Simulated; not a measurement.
A plane-wave DFT run (scalar-relativistic PAW potentials unless the input names others): input and command.

```yaml
crystal:
  lattice:
    - [5.6972139921, 5.6972139921, 5.6972139921]
    - [-5.6972139921, -5.6972139921, 5.6972139921]
    - [5.6972139921, -5.6972139921, -5.6972139921]
  atoms:
    - { symbol: Mg, position: [-0.0376533679, 0.25, 0.75], spin: 0.2 }
    - { symbol: Mg, position: [0.2468329333, 0.0027873552, 0.75] }
    - { symbol: Mg, position: [-0.0027873552, 0.4972126448, 0.494045578] }
    - { symbol: Mg, position: [0.2468329333, 0.25, 0.5027873552] }
    - { symbol: Mg, position: [0.5376533679, 0.0376533679, 0.5376533679], spin: 0.2 }
    - { symbol: Mg, position: [0.5027873552, 0.7468329333, 0.75] }
    - { symbol: Mg, position: [0.75, 0.4623466321, 0.75], spin: 0.2 }
    - { symbol: Mg, position: [-0.0027873552, -0.005954422, -0.0027873552] }
    - { symbol: Mg, position: [0.005954422, 0.7531670667, 0.2531670667] }
    - { symbol: Mg, position: [0.2531670667, 0.505954422, 0.2531670667] }
    - { symbol: Mg, position: [0.5027873552, 0.25, 0.2468329333] }
    - { symbol: Mg, position: [0.75, 0.0027873552, 0.2468329333] }
    - { symbol: Mg, position: [0.75, 0.7468329333, 0.5027873552] }
    - { symbol: Mg, position: [0.2531670667, 0.7531670667, 0.005954422] }
    - { symbol: Mg, position: [0.494045578, 0.4972126448, -0.0027873552] }
    - { symbol: Mg, position: [0.75, 0.25, -0.0376533679], spin: 0.2 }
    - { symbol: O, position: [0.75, 0.25, 0.75], spin: 0.2 }
    - { symbol: S, position: [-0.0050801493, 0.0069156144, 0.75] }
    - { symbol: S, position: [0.75, 0.4949198507, 0.5069156144] }
    - { symbol: S, position: [-0.0050801493, 0.25, 0.5069156144] }
    - { symbol: S, position: [0.2619957636, 0.0050801493, 0.5050801493] }
    - { symbol: S, position: [0.25, 0.75, 0.75] }
    - { symbol: S, position: [0.5069156144, 0.4949198507, 0.75] }
    - { symbol: S, position: [0.75, 0.0069156144, -0.0050801493] }
    - { symbol: S, position: [0.75, 0.75, 0.25] }
    - { symbol: S, position: [-0.0069156144, 0.4930843856, 0.2380042364] }
    - { symbol: S, position: [0.25, 0.25, 0.25] }
    - { symbol: S, position: [0.5050801493, 0.0050801493, 0.2619957636] }
    - { symbol: S, position: [0.5050801493, 0.7619957636, 0.5050801493] }
    - { symbol: S, position: [-0.0069156144, 0.7380042364, -0.0069156144] }
    - { symbol: S, position: [0.2380042364, 0.4930843856, -0.0069156144] }
    - { symbol: S, position: [0.5069156144, 0.25, -0.0050801493] }
  host:
    lattice:
      - [0.0, 2.848606996, 2.848606996]
      - [2.848606996, 0.0, 2.848606996]
      - [2.848606996, 2.848606996, 0.0]
    atoms:
      - { symbol: Mg, position: [0.0, 0.0, 0.0] }
      - { symbol: S, position: [0.75, 0.75, 0.75] }
total_charge: 1
basis:
  ecutwfc: "36.7 Ry"
  xc_grid: 2
kpoints:
  mp_grid: { grid: [2, 2, 2], shift: [0.5, 0.5, 0.5] }
hamiltonian:
  xc: pbe
scf:
  occupations: { method: gaussian, width: 0.01 }
  mixing: { preconditioner: ldos }
output:
  forces: true
  eigenvalues: true
magnetization:
  spin_polarized: true
```

```bash
dft run input.yaml --threads 4 --pin off --max-ram 6144MiB --backend cpu --events-out ev --progress --plain --runs-dir out
```

Abridged log:
```
Basis set: ecut = 499.32893761 eV, 18749 PW (Γ), exchange–correlation on 144×144×144 points (8 copies of the dense FFT grid, shifted against one another)
Bands: 160, of which v1, the nominal top of the filled ones, is band 128 counted from 1 (127 counted from 0)
Symmetry: 24 space group operations
k-points: 2 of 8 (time reversal used)
SCF iter   1: F=—  HF=-44930.664466 eV  |F-HF|=—  |Δ(HF+E_count)|=         —  Δρ=3.20e-2 (↑2.26e-2 ↓3.20e-2) dr2=2.73e1  dr2_m=5.11e-1  M=1.000 μB ∫|m|=1.004 μB  β_m=0.30  ethr=3.10e-3  ⟨swp⟩=6.0  Hψ=2734  notcnv=0  defer=41
SCF iter   2: F=—  HF=-44928.736074 eV  |F-HF|=—  |Δ(HF+E_count)|=    1.93e0  Δρ=2.45e-2 (↑1.70e-2 ↓2.45e-2) dr2=2.02e1  dr2_m=2.72e-1  M=1.000 μB ∫|m|=1.007 μB  β_m=0.30  ethr=3.10e-3  ⟨swp⟩=2.0  Hψ=752  notcnv=0  defer=112
SCF iter   3: F=—  HF=-44927.565271 eV  |F-HF|=—  |Δ(HF+E_count)|=    1.17e0  Δρ=1.65e-2 (↑1.17e-2 ↓1.65e-2) dr2=1.34e1  dr2_m=1.47e-1  M=1.000 μB ∫|m|=1.012 μB  β_m=0.30  ethr=3.10e-3  ⟨swp⟩=2.0  Hψ=992  notcnv=0  defer=112
SCF iter   4: F=—  HF=-44927.300509 eV  |F-HF|=—  |Δ(HF+E_count)|=   2.65e-1  Δρ=1.46e-2 (↑1.09e-2 ↓1.46e-2) dr2=1.22e1  dr2_m=7.24e-2  M=1.000 μB ∫|m|=1.017 μB  β_m=0.30  ethr=3.10e-3  ⟨swp⟩=2.0  Hψ=648  notcnv=0  defer=112
SCF iter   5: F=—  HF=-44927.263078 eV  |F-HF|=—  |Δ(HF+E_count)|=   3.74e-2  Δρ=1.38e-2 (↑1.10e-2 ↓1.38e-2) dr2=1.17e1  dr2_m=3.66e-2  M=1.000 μB ∫|m|=1.023 μB  β_m=0.30  ethr=3.10e-3  ⟨swp⟩=1.5  Hψ=634  notcnv=0  defer=112
SCF iter   6: F=—  HF=-44926.238235 eV  |F-HF|=—  |Δ(HF+E_count)|=    1.02e0  Δρ=1.11e-2 (↑1.11e-2 ↓4.55e-3) dr2=1.78e0  dr2_m=2.26e-1  M=0.088 μB ∫|m|=0.246 μB  β_m=0.30  ethr=3.10e-3  ⟨swp⟩=2.0  Hψ=715  notcnv=0  defer=112
SCF iter   7: F=—  HF=-44926.728736 eV  |F-HF|=—  |Δ(HF+E_count)|=   4.91e-1  Δρ=8.65e-3 (↑8.65e-3 ↓2.11e-3) dr2=1.20e0  dr2_m=1.27e-1  M=0.192 μB ∫|m|=0.316 μB  β_m=0.30  ethr=6.99e-4  ⟨swp⟩=2.5  Hψ=743  notcnv=0  defer=110
SCF iter   8: F=—  HF=-44926.791820 eV  |F-HF|=—  |Δ(HF+E_count)|=   6.31e-2  Δρ=6.23e-3 (↑6.23e-3 ↓1.46e-3) dr2=6.38e-1  dr2_m=7.53e-2  M=0.411 μB ∫|m|=0.502 μB  β_m=0.30  ethr=4.71e-4  ⟨swp⟩=2.0  Hψ=733  notcnv=0  defer=110
   ...
SCF iter  13: F=—  HF=-44926.702736 eV  |F-HF|=—  |Δ(HF+E_count)|=   1.49e-3  Δρ=1.95e-4 (↑1.54e-4 ↓1.95e-4) dr2=8.58e-4  dr2_m=1.25e-4  M=1.000 μB ∫|m|=1.043 μB  β_m=0.57  ethr=2.94e-6  ⟨swp⟩=2.2  Hψ=808  notcnv=0  defer=110
SCF iter  14: F=—  HF=-44926.702847 eV  |F-HF|=—  |Δ(HF+E_count)|=   1.11e-4  Δρ=1.11e-4 (↑1.11e-4 ↓8.60e-5) dr2=5.14e-4  dr2_m=2.98e-5  M=1.000 μB ∫|m|=1.040 μB  β_m=0.72  ethr=3.37e-7  ⟨swp⟩=2.0  Hψ=723  notcnv=0  defer=110
SCF iter  15: F=—  HF=-44926.702863 eV  |F-HF|=—  |Δ(HF+E_count)|=   1.58e-5  Δρ=5.23e-5 (↑5.23e-5 ↓4.47e-5) dr2=2.72e-4  dr2_m=3.24e-7  M=1.000 μB ∫|m|=1.037 μB  β_m=0.85  ethr=2.01e-7  ⟨swp⟩=2.0  Hψ=621  notcnv=0  defer=110
SCF iter  16: F=—  HF=-44926.702802 eV  |F-HF|=—  |Δ(HF+E_count)|=   6.03e-5  Δρ=3.54e-5 (↑3.54e-5 ↓3.49e-5) dr2=9.32e-5  dr2_m=1.57e-6  M=1.000 μB ∫|m|=1.037 μB  β_m=0.87  ethr=1.07e-7  ⟨swp⟩=2.0  Hψ=568  notcnv=0  defer=110
SCF iter  17: F=—  HF=-44926.702537 eV  |F-HF|=—  |Δ(HF+E_count)|=   2.65e-4  Δρ=1.85e-5 (↑1.55e-5 ↓1.85e-5) dr2=6.77e-6  dr2_m=1.27e-6  M=1.000 μB ∫|m|=1.036 μB  β_m=0.83  ethr=3.65e-8  ⟨swp⟩=2.0  Hψ=741  notcnv=0  defer=110
SCF iter  18: F=—  HF=-44926.702538 eV  |F-HF|=—  |Δ(HF+E_count)|=   8.26e-7  Δρ=6.47e-6 (↑4.32e-6 ↓6.47e-6) dr2=3.37e-7  dr2_m=1.46e-7  M=1.000 μB ∫|m|=1.037 μB  β_m=0.86  ethr=2.65e-9  ⟨swp⟩=2.0  Hψ=784  notcnv=0  defer=110
SCF iter  19: F=—  HF=-44926.702538 eV  |F-HF|=—  |Δ(HF+E_count)|=   2.70e-7  Δρ=1.63e-6 (↑1.12e-6 ↓1.63e-6) dr2=3.92e-8  dr2_m=5.82e-9  M=1.000 μB ∫|m|=1.037 μB  β_m=0.87  ethr=3.92e-11  ⟨swp⟩=12.5  Hψ=3801  notcnv=0
SCF iter  20: F=-44926.702538 eV  HF=-44926.702538 eV  |F-HF|=1.07e-9  |Δ(HF+E_count)|=   2.36e-8  Δρ=4.01e-7 (↑3.81e-7 ↓4.01e-7) dr2=3.57e-9  dr2_m=1.51e-10  M=1.000 μB ∫|m|=1.037 μB  ethr=1.54e-11  ⟨swp⟩=3.0  Hψ=1417  notcnv=0
SCF 1 converged in 20 iterations: F = -44926.702538 eV  dr2 = 3.57e-9
SCF converged after 20 iterations
Magnetization: 1.0000 μB (128.0000 up, 127.0000 down)
Absolute magnetization: 1.0362 μB (∫|ρ↑−ρ↓|, with the PAW one-centre terms)
Spin contamination: 0.0003 ħ² per cell (⟨S²⟩ above its minimum at these occupations)
Per-site moments (μB) at R_I (Å): [(-3.74737543e-5, 0.86435567), (0.00164480, 1.02207401), (0.00164480, 1.02207401), (0.00164480, 1.02207401), (-3.74737543e-5, 0.86435567), (0.00164480, 1.02207401), (-3.74737543e-5, 0.86435567), (0.00164480, 1.02207401), (0.00164480, 1.02207401), (0.00164480, 1.02207401), (0.00164480, 1.02207401), (0.00164480, 1.02207401), (0.00164480, 1.02207401), (0.00164480, 1.02207401), (0.00164480, 1.02207401), (-3.74737543e-5, 0.86435567), (-0.00061113, 0.86435567), (0.04336424, 1.02207401), (0.04336424, 1.02207401), (0.04336424, 1.02207401), (0.04336424, 1.02207401), (0 ...
Free energy (F): -44926.702538 eV
Harris-Foulkes:  -44926.702538 eV  (|F-HF|=1.07e-9)
Internal energy: -44926.700482 eV  (E = F + TS)
E sigma→0 (E₀):  -44926.701510 eV
Entropy (-TS):   -0.002057 eV (-0.064 meV/atom)
Fermi energy:    2.773901 eV
--- Forces (eV/Å), atoms counted from 1 ---
  atom   1  Mg     0.00167718     0.00167718     0.00167718
  atom   2  Mg    -0.00030606    -0.00030606     0.00030863
  atom   3  Mg    -0.00030606     0.00030606    -0.00030863
  atom   4  Mg     0.00030863    -0.00030606    -0.00030606
  atom   5  Mg    -0.00167718     0.00167718    -0.00167718
  atom   6  Mg     0.00030606     0.00030606     0.00030863
  atom   7  Mg    -0.00167718    -0.00167718     0.00167718
  atom   8  Mg    -0.00030863     0.00030606    -0.00030606
  atom   9  Mg     0.00030606     0.00030863     0.00030606
  atom  10  Mg    -0.00030863    -0.00030606     0.00030606
  atom  11  Mg     0.00030863     0.00030606     0.00030606
  atom  12  Mg    -0.00030606    -0.00030863     0.00030606
  atom  13  Mg     0.00030606    -0.00030863    -0.00030606
  atom  14  Mg     0.00030606    -0.00030606    -0.00030863
  atom  15  Mg    -0.00030606     0.00030863    -0.00030606
  atom  16  Mg     0.00167718    -0.00167718    -0.00167718
  atom  17  O      0.00000000     0.00000000     0.00000000
  atom  18  S      0.00014804     0.00014804     0.00157116
  atom  19  S     -0.00014804    -0.00157116     0.00014804
  atom  20  S      0.00157116     0.00014804     0.00014804
  atom  21  S     -0.00014804     0.00157116    -0.00014804
  atom  22  S      0.00000000     0.00000000     0.00000000
  atom  23  S     -0.00014804    -0.00014804     0.00157116
  atom  24  S      0.00014804    -0.00157116    -0.00014804
  atom  25  S      0.00000000     0.00000000     0.00000000
  atom  26  S      0.00014804    -0.00014804    -0.00157116
  atom  27  S      0.00000000     0.00000000     0.00000000
  atom  28  S     -0.00014804     0.00014804    -0.00157116
  atom  29  S     -0.00157116     0.00014804    -0.00014804
  atom  30  S     -0.00157116    -0.00014804     0.00014804
  atom  31  S      0.00014804     0.00157116     0.00014804
  atom  32  S      0.00157116    -0.00014804    -0.00014804
```

Apart from outputs, empty bands and the relaxation, which only the reference makes, the input differs from a reference run on usual settings in basis.ecutwfc: 420 → "36.7 Ry"; scf.mixing.preconditioner: not typed → "ldos". The reference, at the same geometry, ended its own course with largest force 0.002 eV/Å, no gap on the mesh. This run converged in 20 SCF iterations with an energy at zero smearing 0.31 meV/atom below the reference's, largest force 0.003 eV/Å, no gap on the mesh.

It took 47 s on 4 threads of Arm Neoverse V1 (shared host), peak memory 2.8 GiB.